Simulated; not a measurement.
TaC under changes of volume

One of the cells (10.985 Å³/atom); the others are scaled copies at fixed shape and fractional positions:

```
Ta C
1.0
     0.00000    2.22300    2.22300
     2.22300    0.00000    2.22300
     2.22300    2.22300    0.00000
Ta C
1 1
Cartesian
  0.0000 0.0000 0.0000
  2.2230 2.2230 2.2230
```

- Program: an electronic-structure code
- Functional: PBE
- Potentials or basis: built-in PAW
- Cutoff: 420 eV (not typed: the program's choice for these potentials)
- k mesh: 10 × 10 × 10
- Occupations: fermi-dirac, width 0.05 eV
- Spin: no spin polarisation

| volume (Å³/atom) | energy over the lowest point (meV/atom) | pressure (GPa) |
| --- | --- | --- |
| 10.326 | 79.77 | 31.3 |
| 10.546 | 43.16 | 22.2 |
| 10.766 | 18.43 | 14.0 |
| 10.985 | ? | ? |
| 11.205 | 0.00 | -0.1 |
| 11.425 | 4.36 | -6.1 |
| 11.645 | 16.57 | -11.6 |

Task: What does the run at 10.985 Å³/atom give?

Result: Energy over the lowest point 4.39 meV/atom; pressure 6.6 GPa.

Worked out: A Birch-Murnaghan fit of order 3 (a polynomial in V^(-2/3)) to the other rows has its minimum at 11.20 Å³/atom with B0 = V·E''(V) = 324 GPa and B' = 4.2. It gives 4.43 meV/atom at 10.985 Å³/atom, against the run's 4.39, and -dE/dV = 6.6 GPa, against 6.6.

Energies are extrapolated to zero smearing.

Time and hardware: 7 timed runs behind this (PBE single point; inputs of 2 atoms) needed 0.94 to 1.4 s of wall time each (median 0.97 s), on one thread of Intel Xeon at 2.3 GHz. Launch command: `dft run input.yaml --threads 1 --pin off --max-ram 3584MiB --backend cpu --events-out ev --progress --plain --runs-dir out`. The hosts were shared, so the times are rough. The program was a development build.
